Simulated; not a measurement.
LaBi:

```
Bi La
1.0
     0.00000    3.28250    3.28250
     3.28250    0.00000    3.28250
     3.28250    3.28250    0.00000
Bi La
1 1
Direct
  0.50000 0.50000 0.50000
  0.00000 0.00000 0.00000
```

* Program: an electronic-structure code
* Task: single point
* Functional: PBEsol
* Potentials or basis: all-electron LAPW, scalar-relativistic
* Cutoff: 164 eV (chosen from the basis error)
* Basis error allowed: 0.001 eV/atom
* k mesh: 7 × 7 × 7
* Occupations: fermi-dirac, width 0.05 eV
* Spin: no spin polarisation

On this cell: pressure -0.1 GPa; largest force zero by symmetry; band gap on the k mesh none (metal or under the smearing width).

The same run follows on a disturbed copy (atoms moved at random, drawn with an rms of 0.05 Å):

```
Bi La
1.0
     0.00000    3.28250    3.28250
     3.28250    0.00000    3.28250
     3.28250    3.28250    0.00000
Bi La
1 1
Direct
  0.49889 0.50429 0.47863
  0.00438 0.00428 0.99654
```

**Question.** What changes?

**Answer.** The energy (extrapolated to zero smearing) moves by +8.6 meV/atom; pressure 0.0 GPa; largest force 0.349 eV/Å; band gap on the k mesh none (metal or under the smearing width).

Forces on the atoms (eV/Å):
```
Bi   0.208  0.273  0.063
La  -0.208 -0.273 -0.063
```

Stress tensor (GPa, compression positive):
```
 0.00 -0.11 -0.03
-0.11  0.14 -0.03
-0.03 -0.03 -0.18
```

Caveats: spin-orbit coupling is left out, which moves the levels of the heavy elements.

Of two timed runs behind this (PBEsol single point; inputs of 2 atoms), the shorter took 3.3 s of wall time and the longer 50 s, on 2 threads of Arm Neoverse V2. Launch command: `dft run input.yaml --threads 2 --pin off --max-ram 6144MiB --backend cpu --events-out ev --progress --plain --runs-dir out`. The hosts were shared with other jobs. The program was a development build.
